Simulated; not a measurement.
**Ba2ZnN2: levels along high-symmetry lines**

```
Ba Zn N
1.0
    -2.07600    2.07600    6.52750
     2.07600   -2.07600    6.52750
     2.07600    2.07600   -6.52750
Ba Zn N
2 1 2
Direct
  0.34430 0.34430 0.00000
  0.65570 0.65570 0.00000
  0.00000 0.00000 0.00000
  0.14110 0.14110 0.00000
  0.85890 0.85890 0.00000
```

Atoms are numbered in the order listed.

The conventional cell has a = 4.152 Å, b = 4.152 Å, c = 13.055 Å, α = 90.00°, β = 90.00°, γ = 90.00°. Ba (atom 1) is surrounded by 5 N at 2.65 to 2.94 Å. Zn (atom 3) is surrounded by 2 N at 1.84 Å. Around N (atom 4) lie 1 Zn at 1.84 Å.

The cell is COD entry 1005020, as deposited and not checked against the literature; nothing was relaxed.

No spin–orbit coupling, which matters for the heavy atoms here.

All numbers below come from an electronic-structure code, DFT, PBE, all-electron LAPW, scalar-relativistic.

Numerical set-up: a Γ-centred 5×5×7 k mesh, Fermi–Dirac smearing of 0.02 eV, basis error target 1 meV/atom, no spin polarisation; this mesh doesn't keep the crystal's whole symmetry, which leaves small spurious terms.

Points in fractions of the reciprocal vectors of this cell: Γ (0, 0, 0), X (0, 0, 0.5), P (0.25, 0.25, 0.25), N (0, 0.5, 0), M (0.5, 0.5, -0.5), S (0.275, 0.725, -0.275), S0 (-0.275, 0.275, 0.275). The path joins them by straight lines in the order Γ–X–P–N–Γ–M–S–S0–Γ; legs that retrace an earlier one aren't tabulated. Energies are in eV from the top of the valence band.

Q: List the levels at S0 between -8 and 4 eV.

A: -6.78, -6.76, -6.68, -6.67, -6.49, -3.69, -2.35, -1.75, -1.68, -1.46, -1.06, 1.38, 3.24, 3.98.

Q: List the levels at M between -8 and 4 eV.

A: -6.73 (×2), -6.71, -6.66, -6.61, -4.12, -1.35, -0.63 (×2), -0.21 (×2), 1.10, 2.67 (×2), 2.82, 3.26, 3.39.

Q: List the levels at P between -8 and 4 eV.

A: -6.73 (×2), -6.68, -6.62, -6.58, -2.82, -1.70, -1.28 (×2), -0.10 (×2), 1.04 (×2), 3.56.

Q: What is the band gap?

A: 0.53 eV, indirect from Γ to X (0, 0, 0.5) (the direct gap is only 0.03 eV larger).

Kohn–Sham gaps of semilocal functionals usually fall short of measured ones.

The run behind this (5 atoms in its input) took 6.1 min (wall time) on 2 threads (processor not recorded). The program was a development build.
